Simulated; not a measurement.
## TeWSe under changes of volume

One of the cells (41.732 Å³/atom); the others are scaled copies at fixed shape and fractional positions:

```
W Te Se
1.0
     3.43710    0.00000    0.00000
    -1.71855    2.97662    0.00000
     0.00000    0.00000   24.47413
W Te Se
2 2 2
Direct
  0.66667 0.33333 0.45142
  0.33333 0.66667 0.15043
  0.33333 0.66667 0.37512
  0.33333 0.66667 0.52770
  0.66667 0.33333 0.21765
  0.66667 0.33333 0.08328
```

- Program: an electronic-structure code
- Functional: PBE
- Potentials or basis: built-in PAW
- Cutoff: 420 eV (not typed: the program's choice for these potentials)
- k mesh: 9 × 9 × 2
- Occupations: fermi-dirac, width 0.05 eV
- Spin: no spin polarisation

| volume (Å³/atom) | energy over the lowest point (meV/atom) | gap on the mesh (eV) | largest force (eV/Å) |
| --- | --- | --- | --- |
| 39.228 | ? | ? | ? |
| 40.063 | 11.50 | 0.65 | 0.635 |
| 40.898 | 2.11 | 0.60 | 0.279 |
| 41.732 | 0.00 | 0.56 | 0.120 |
| 42.567 | 4.42 | 0.52 | 0.408 |
| 43.402 | 14.67 | 0.48 | 0.673 |
| 44.236 | 30.15 | 0.45 | 0.918 |

**Question.** What does the run at 39.228 Å³/atom give?

**Answer.** Energy over the lowest point 29.02 meV/atom; gap on the mesh 0.70 eV; largest force 1.022 eV/Å.

Worked out: A Birch-Murnaghan fit of order 3 (a polynomial in V^(-2/3)) to the other rows has its minimum at 41.57 Å³/atom with B0 = V·E''(V) = 64 GPa and B' = 4.5 at fixed shape and positions, which overstates the stiffness. It gives 29.03 meV/atom at 39.228 Å³/atom, against the run's 29.02. A straight line through the other rows of the gap, of slope -2.02 eV per unit of ln V (its deformation potential), extrapolates to 0.69 eV, against the run's 0.70.

Energies are extrapolated to zero smearing.

Caveats: odd divisions of the mesh miss points on the zone boundary, where band edges often lie, so the gap on the mesh can be too wide; spin-orbit coupling is left out, which moves the levels of the heavy elements.

A mesh can miss the band edges.

Time and hardware: 7 timed runs behind this (PBE single point; inputs of 6 atoms) took 14 to 23 s of wall time each (median 17 s), on 2 threads of Arm Neoverse V1. Launch command: `dft run input.yaml --threads 2 --pin off --max-ram 5120MiB --backend cpu --events-out ev --progress --plain --runs-dir out`. The hosts were shared, so the times are rough. The program was a development build.
